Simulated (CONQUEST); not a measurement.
# HgSe (P1) in CONQUEST: convergence with scf tolerance

Aim: find how far scf tolerance must go before the results for HgSe settle, at PBEsol. This setting moves, with any that are tied to it; all else stays.

Program: CONQUEST 1.3. These are calculated values, not measurements. Logs are shortened: lines on timing, memory, paths and dates and some standing lists are left out, and cuts for length are marked.

## (1) The cell of the first run

The typed cell holds 4 atoms: a = 4.298 Å, b = 4.298 Å, c = 6.078 Å, α = 90.00°, β = 90.00°, γ = 90.00°.

The cell isn't the ideal one: atoms moved at random.

## (2) With scf tolerance 0.01

The input, Conquest_input:

```
IO.Title HgSe
IO.Coordinates coords.dat
IO.FractionalAtomicCoords T
IO.Iprint 2
IO.Iprint_init 1
General.NumberOfSpecies 2
General.PseudopotentialType hamann
AtomMove.TypeOfRun static
AtomMove.FullStress T
Grid.GridCutoff 120
DM.SolutionMethod diagon
Diag.MPMesh T
Diag.GammaCentred T
Diag.MPMeshX 5
Diag.MPMeshY 5
Diag.MPMeshZ 3
Diag.kT 0.00183747
minE.SCTolerance 0.01
SC.MaxIters 100
IO.AtomChargeOutput T
%block ChemicalSpeciesLabel
1 200.590 Hg
2 78.960 Se
%endblock
```

The input, coords.dat:

```
    8.1216555200     0.0000000000     0.0000000000
    0.0000000000     8.1216555200     0.0000000000
    0.0000000000     0.0000000000    11.4857553855
4
  0.4800510000   0.5103990000   0.4875980000 1 T T T
  0.9800510000   0.0103990000   0.9875980000 1 T T T
  0.4889075000   0.9872255000   0.7588265000 2 T T T
  0.9889075000   0.4872255000   0.2588265000 2 T T T
```

Potentials or basis: PseudoDojo NC PBEsol, DZP, grid cutoff 120 Ha.

Started as:

```bash
$ OMP_NUM_THREADS=1 Conquest
```

It took 19 s on 1 thread of Intel Xeon Platinum 8488C (Sapphire Rapids), shared host; peak memory 0.71 GiB.

What came out:

```
Free energy            : -15655.1902 eV
Band gap on the k mesh : none (metal or under the smearing width)
Mulliken charges       : Hg +0.73; Se -0.73 e
```

## (3) With scf tolerance 0.001

Changes to Conquest_input since step 2:

```diff
@@ -17,3 +17,3 @@
 Diag.kT 0.00183747
-minE.SCTolerance 0.01
+minE.SCTolerance 0.001
 SC.MaxIters 100
```

coords.dat is that of step 2.

Potentials or basis: PseudoDojo NC PBEsol, DZP, grid cutoff 120 Ha.

Started as:

```bash
$ OMP_NUM_THREADS=1 Conquest
```

Wall time 21 s (1 thread of Intel Xeon Platinum 8488C (Sapphire Rapids), shared host); peak memory 0.71 GiB.

Results:

| Property | Result |
| --- | --- |
| Free energy | -15654.5423 eV |
| Pressure | 8.3 GPa |
| Band gap on the k mesh | none (metal or under the smearing width) |
| Mulliken charges | Hg +0.44; Se -0.44 e |

## (4) With scf tolerance 0.0001

Changes to Conquest_input since step 3:

```diff
@@ -17,3 +17,3 @@
 Diag.kT 0.00183747
-minE.SCTolerance 0.001
+minE.SCTolerance 0.0001
 SC.MaxIters 100
```

coords.dat is that of step 3.

Started as:

```bash
$ OMP_NUM_THREADS=1 Conquest
```

Run time: 24 s. Hardware: 1 thread of Intel Xeon Platinum 8488C (Sapphire Rapids), shared host; peak memory 0.71 GiB.

The run converged. Its results:

| Quantity | Value |
| --- | --- |
| Free energy | -15654.4860 eV |
| Pressure | 3.5 GPa |
| Band gap on the k mesh | none (metal or under the smearing width) |
| Mulliken charges | Hg +0.49; Se -0.49 e |

## (5) With scf tolerance 1e-05

Changes to Conquest_input since step 4:

```diff
@@ -17,3 +17,3 @@
 Diag.kT 0.00183747
-minE.SCTolerance 0.0001
+minE.SCTolerance 1e-05
 SC.MaxIters 100
```

coords.dat is that of step 4.

Started as:

```bash
$ OMP_NUM_THREADS=1 Conquest
```

Wall time 26 s (1 thread of Intel Xeon Platinum 8488C (Sapphire Rapids), shared host); peak memory 0.71 GiB.

Results (log left out):

```
Free energy            : -15654.4859 eV
Pressure               : 3.3 GPa
Largest force          : 0.702 eV/Å
Band gap on the k mesh : none (metal or under the smearing width)
Mulliken charges       : Hg +0.49; Se -0.49 e
```

## (6) With scf tolerance 1e-06

Changes to Conquest_input since step 5:

```diff
@@ -17,3 +17,3 @@
 Diag.kT 0.00183747
-minE.SCTolerance 1e-05
+minE.SCTolerance 1e-06
 SC.MaxIters 100
```

coords.dat is that of step 5.

Potentials or basis: PseudoDojo NC PBEsol, DZP, grid cutoff 120 Ha.

Started as:

```bash
$ OMP_NUM_THREADS=1 Conquest
```

Wall time 27 s (1 thread of Intel Xeon Platinum 8488C (Sapphire Rapids), shared host); peak memory 0.71 GiB.

The run converged. Its results:

| Item | Value |
| --- | --- |
| Free energy | -15654.4859 eV |
| Pressure | 3.2 GPa |
| Largest force | 0.694 eV/Å |
| Band gap on the k mesh | none (metal or under the smearing width) |
| Mulliken charges | Hg +0.49; Se -0.49 e |

## (7) With scf tolerance 1e-07

Changes to Conquest_input since step 6:

```diff
@@ -17,3 +17,3 @@
 Diag.kT 0.00183747
-minE.SCTolerance 1e-06
+minE.SCTolerance 1e-07
 SC.MaxIters 100
```

coords.dat is that of step 6.

Started as:

```bash
$ OMP_NUM_THREADS=1 Conquest
```

Wall time 29 s (1 thread of Intel Xeon Platinum 8488C (Sapphire Rapids), shared host); peak memory 0.71 GiB.

The run converged. Its results:

```
Free energy            : -15654.4859 eV
Pressure               : 3.2 GPa
Largest force          : 0.695 eV/Å
Band gap on the k mesh : none (metal or under the smearing width)
Mulliken charges       : Hg +0.49; Se -0.49 e
```

## (8) With scf tolerance 1e-08

Changes to Conquest_input since step 7:

```diff
@@ -17,3 +17,3 @@
 Diag.kT 0.00183747
-minE.SCTolerance 1e-07
+minE.SCTolerance 1e-08
 SC.MaxIters 100
```

coords.dat is that of step 7.

Started as:

```bash
$ OMP_NUM_THREADS=1 Conquest
```

It took 33 s on 1 thread of Intel Xeon Platinum 8488C (Sapphire Rapids), shared host; peak memory 0.71 GiB.

It converged, with:

```yaml
Free_energy: -15654.4859 eV
Pressure: 3.2 GPa
Largest_force: 0.695 eV/Å
Band_gap_on_the_k_mesh: none (metal or under the smearing width)
Mulliken_charges: Hg +0.49; Se -0.49 e
```

## (9) With scf tolerance 1e-09

Changes to Conquest_input since step 8:

```diff
@@ -17,3 +17,3 @@
 Diag.kT 0.00183747
-minE.SCTolerance 1e-08
+minE.SCTolerance 1e-09
 SC.MaxIters 100
```

coords.dat is that of step 8.

Potentials or basis: PseudoDojo NC PBEsol, DZP, grid cutoff 120 Ha.

Started as:

```bash
$ OMP_NUM_THREADS=1 Conquest
```

Output:

```text
Simulation cell dimensions:     8.1217 a0 x     8.1217 a0 x    11.4858 a0

      Atomic coordinates (a0)
         Atom         X         Y         Z  Species
            1    3.8988    4.1453    5.6004        1
            2    7.9596    0.0845   11.3433        1
            3    3.9707    8.0179    8.7157        2
            4    8.0316    3.9571    2.9728        2

         Monkhorst-Pack mesh:   5 x   5 x   3 gamma-centred
        This calculation includes non-local pseudopotentials,
         with a maximum core radius of      6.54087044

    Job title: HgSe
    Job to be run: static calculation

[... 5 lines left out ...]
      Using Fermi-Dirac smearing

    Integration grid size:     48 x   48 x   60

    Integration grid spacing:  0.169 a0 x 0.169 a0 x 0.191 a0

    Number of species:  2
    --------------------------------------------------------
    |   #  mass (au)  Charge (e)  SF Rad (a0)  NSF  Label  |
    --------------------------------------------------------
    |   1    200.590      20.000        6.891   19  Hg     |
    |   2     78.960      16.000        6.700   18  Se     |
    --------------------------------------------------------
          SCF tolerance:                 0.00000000
          SCF iterations:               100

    LibXC version:  6. 2. 2
    Using the GGA functional Perdew, Burke & Ernzerhof SOL
    Using the GGA functional Perdew, Burke & Ernzerhof SOL

           radial cut-off to be used is taken to be max PAO cut-off radius for this species:    6.540870

           greatest ang. mom. for making density from PAOs:  2

           radial cut-off to be used is taken to be max PAO cut-off radius for this species:    6.366323

           greatest ang. mom. for making density from PAOs:  2
    Minimum blocs/proc is     2160. Maximum blocs/proc is     2160
    set_atom_dens: In set_atomic_density, electrons :      72.000000000000
 matrix_size & matrix_size_padH =           74          74

    Screened ion int: energy:    -448.913452389533 Ha

    new_SC_potl: Starting.  Tolerance:  0.10000E-08

    PulayMixSC: Starting Pulay mixing, A_up =  0.500 A_dn =  0.500
    PulayMixSC: Spin non-polarised calculation.
          Harris-Foulkes Energy            :      -575.317544899079621 Ha
          GroundState Energy (E-(1/2)TS)   :      -575.317586857064612 Ha
          Free Energy (E-TS)               :      -575.317628815049488 Ha
          DFT Total Energy                 :      -575.257977906959013 Ha
          Total number of electrons        :        72.000000000001862
    PulayMixSC: Pulay iteration     1 residual:              0.12363E-02
          Harris-Foulkes Energy            :      -575.293718491331674 Ha
          GroundState Energy (E-(1/2)TS)   :      -575.293768875356250 Ha
          Free Energy (E-TS)               :      -575.293819259380939 Ha
          DFT Total Energy                 :      -575.289512548490620 Ha
          Total number of electrons        :        72.000031259743210
    PulayMixSC: Pulay iteration     2 residual:              0.52724E-03
          Harris-Foulkes Energy            :      -575.291837294526204 Ha
          GroundState Energy (E-(1/2)TS)   :      -575.291887849339560 Ha
          Free Energy (E-TS)               :      -575.291938404153029 Ha
          DFT Total Energy                 :      -575.291616570298402 Ha
          Total number of electrons        :        72.000045949128278
    PulayMixSC: Pulay iteration     3 residual:              0.22365E-03
          Harris-Foulkes Energy            :      -575.291647634105175 Ha
          GroundState Energy (E-(1/2)TS)   :      -575.291697826939981 Ha
          Free Energy (E-TS)               :      -575.291748019774673 Ha
          DFT Total Energy                 :      -575.291646206174164 Ha
          Total number of electrons        :        72.000064292748675
    PulayMixSC: Pulay iteration     4 residual:              0.17365E-04
          Harris-Foulkes Energy            :      -575.291646835363736 Ha
          GroundState Energy (E-(1/2)TS)   :      -575.291697070841337 Ha
          Free Energy (E-TS)               :      -575.291747306318939 Ha
          DFT Total Energy                 :      -575.291646671138437 Ha
          Total number of electrons        :        72.000064022374062
    PulayMixSC: Pulay iteration     5 residual:              0.65236E-05
          Harris-Foulkes Energy            :      -575.291646746118204 Ha
          GroundState Energy (E-(1/2)TS)   :      -575.291697006512322 Ha
          Free Energy (E-TS)               :      -575.291747266906327 Ha
          DFT Total Energy                 :      -575.291646742910871 Ha
          Total number of electrons        :        72.000064621222165
    PulayMixSC: Pulay iteration     6 residual:              0.39641E-06
          Harris-Foulkes Energy            :      -575.291646358365938 Ha
          GroundState Energy (E-(1/2)TS)   :      -575.291696619332129 Ha
          Free Energy (E-TS)               :      -575.291746880298433 Ha
          DFT Total Energy                 :      -575.291646358266348 Ha
          Total number of electrons        :        72.000065004637875
    PulayMixSC: Pulay iteration     7 residual:              0.92265E-07
          Harris-Foulkes Energy            :      -575.291646598976058 Ha
          GroundState Energy (E-(1/2)TS)   :      -575.291696858047999 Ha
          Free Energy (E-TS)               :      -575.291747117119940 Ha
          DFT Total Energy                 :      -575.291646598970033 Ha
          Total number of electrons        :        72.000063533561956
    PulayMixSC: Pulay iteration     8 residual:              0.17650E-07
          Harris-Foulkes Energy            :      -575.291646590693745 Ha
          GroundState Energy (E-(1/2)TS)   :      -575.291696849710320 Ha
          Free Energy (E-TS)               :      -575.291747108726895 Ha
          DFT Total Energy                 :      -575.291646590694199 Ha
          Total number of electrons        :        72.000063923504044
    PulayMixSC: Pulay iteration     9 residual:              0.42977E-08
          Harris-Foulkes Energy            :      -575.291646594033864 Ha
          GroundState Energy (E-(1/2)TS)   :      -575.291696853033613 Ha
          Free Energy (E-TS)               :      -575.291747112033363 Ha
          DFT Total Energy                 :      -575.291646594035228 Ha
          Total number of electrons        :        72.000064171416682
    PulayMixSC: Pulay iteration    10 residual:              0.13382E-08
          Harris-Foulkes Energy            :      -575.291646595298744 Ha
          GroundState Energy (E-(1/2)TS)   :      -575.291696854289626 Ha
          Free Energy (E-TS)               :      -575.291747113280508 Ha
          DFT Total Energy                 :      -575.291646595300563 Ha
          Total number of electrons        :        72.000064319324551
    PulayMixSC: Pulay iteration    11 residual:              0.29811E-09
    PulayMixSC: Reached SCF tolerance of  0.29811E-09 after     11 iterations
      | Number of electrons      =        72.000064
      |* band energy as 2Tr[K.H] =       -99.797287530081348 Ha
      |  screened ion-ion energy =      -448.913452389533177 Ha
      |  Ha correction           =         1.913007999880878 Ha
      |  XC correction           =       -28.493914672188396 Ha
      | GS Energy as E-(1/2)TS   =      -575.291696854289626 Ha
      | Free Energy as E-TS      =      -575.291747113280508 Ha
      |* Harris-Foulkes energy   =      -575.291646595298744 Ha
      |* DFT total energy        =      -575.291646595300563 Ha
      |  estimated accuracy      =         0.000000000001819 Ha

    force: Forces on atoms (Ha/a0)
    force:  Atom   X              Y              Z
    force:     1   0.0056661196  -0.0053247755   0.0110566538
    force:     2   0.0056661196  -0.0053247755   0.0110566538
    force:     3  -0.0056768363   0.0053507641  -0.0109863786
    force:     4  -0.0056768363   0.0053507641  -0.0109863786

    force: Maximum force :        0.01105665(Ha/a0) on atom         2 in z direction
    force: Force Residual:        0.01349565 Ha/a0
    force: Total stress:         -6.09012982    -0.12686145    -1.16862978 GPa
                            -0.12686145    -0.67859706    -1.45444582
                            -1.16862978    -1.45444582    -2.96141439
    force: Average pressure:      3.24338042 GPa

    force: Finished force
    get_E_and_F: Change in energy during last step of electronic optimisation: -0.12649E-08

    BIBLIOGRAPHY: Please consider citing the following references in the conquest.bib file

    CONQUEST:         Bowler2002pt, Miyazaki2004, Nakata2020
    Basis:            Bowler2019
    DM:               Bowler:2006xr
    Pseudopotentials: Hamann2013, Bowler2019
    XC references from LibXC:
```

Wall time 37 s (1 thread of Intel Xeon Platinum 8488C (Sapphire Rapids), shared host); peak memory 0.71 GiB.

What came out:

* Free energy: -15654.4859 eV
* Pressure: 3.2 GPa
* Largest force: 0.695 eV/Å
* Band gap on the k mesh: none (metal or under the smearing width)
* Mulliken charges: Hg +0.49; Se -0.49 e

## (10) The series at a glance

| scf tolerance | energy less the tightest run, at zero smearing (meV/atom) | pressure (GPa) | SCF cycles | CPU time (s) | peak memory (GiB) |
| --- | --- | --- | --- | --- | --- |
| 0.01 | -176.13 | - | 1 | 19 | 0.71 |
| 0.001 | -14.10 | 8.27 | 2 | 21 | 0.71 |
| 0.0001 | -0.01 | 3.52 | 4 | 24 | 0.71 |
| 1e-05 | 0.00 | 3.28 | 5 | 26 | 0.71 |
| 1e-06 | 0.00 | 3.23 | 6 | 27 | 0.71 |
| 1e-07 | 0.00 | 3.24 | 7 | 29 | 0.71 |
| 1e-08 | 0.00 | 3.24 | 9 | 33 | 0.71 |
| 1e-09 | 0.00 | 3.24 | 11 | 37 | 0.71 |

Against the tightest run, the energy stays within 1 meV/atom from 0.0001 on; the pressure stays within 0.1 GPa from 1e-05 on. The tightest run that finished is the yardstick and may itself not be fully converged.

Caveats: the basis of atomic orbitals isn't converged, which shifts pressures, moduli and gaps.
